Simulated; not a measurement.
## YGa2: stiffness from a series of strains

```xyz
3
Lattice="4.2110 0.0000 0.0000 -2.1055 3.6468 0.0000 0.0000 0.0000 4.1120" Properties=species:S:1:pos:R:3 pbc="T T T"
Y     0.0000    0.0000    0.0000
Ga    0.0000    2.4312    2.0560
Ga    2.1055    1.2156    2.0560
```

Atoms are numbered in the order listed.

The cell comes from COD entry 1523309, which wasn't checked; take it as a given geometry.

Spin polarisation is left out, and whether a magnetic state lies lower isn't shown here.

Theory: DFT, LDA, all-electron LAPW, scalar-relativistic.

Settings: a Γ-centred 11×11×10 k mesh, Fermi–Dirac smearing of 0.03 eV, basis error target 1 meV/atom, no spin polarisation.

The strain is applied along the Cartesian axes of the cell as listed (γ is the engineering shear, twice εxy = εyz = εzx). Fractional coordinates are held (clamped ions).

σ is the change of stress from the unstrained cell, whose pressure is -5.75 GPa (positive in compression); in σ tension is positive, so slopes are stress–strain coefficients at that pressure. In a metal the k mesh adds noise.

Only quantities that a quadratic follows smoothly over the whole series are listed; rougher ones are left out.

```tsv
γ	σxy (GPa)	σyz (GPa)
-0.0200	-1.38	-1.05
0.0000	0.00	0.00
0.0100	0.66	0.50
0.0200	1.31	0.98
```

Question: Fit the series and read off the stiffness at zero strain.

Answer: Least-squares fits y = p0 + p1 x + p2 x² to the rows give σxy (GPa): p1 = 67.2, p2 = -84; σyz (GPa): p1 = 50.8, p2 = -89.

Question: One run, at γ = -0.0100, is withheld. Predict its row.

Answer: The fits give -0.68, -0.52; the run gave -0.68, -0.51.

Timing: 5 timed runs behind this (inputs of 3 atoms) needed 1.9 to 3.8 min of wall time each (median 3.5 min), on one thread of Arm Neoverse V2 or Intel Xeon 6975P-C (Granite Rapids). Launch command: `dft run input.yaml --threads 1 --pin off --max-ram 4096MiB --backend cpu --events-out ev --progress --plain --runs-dir out`. The hosts were shared, and the program was a development build.
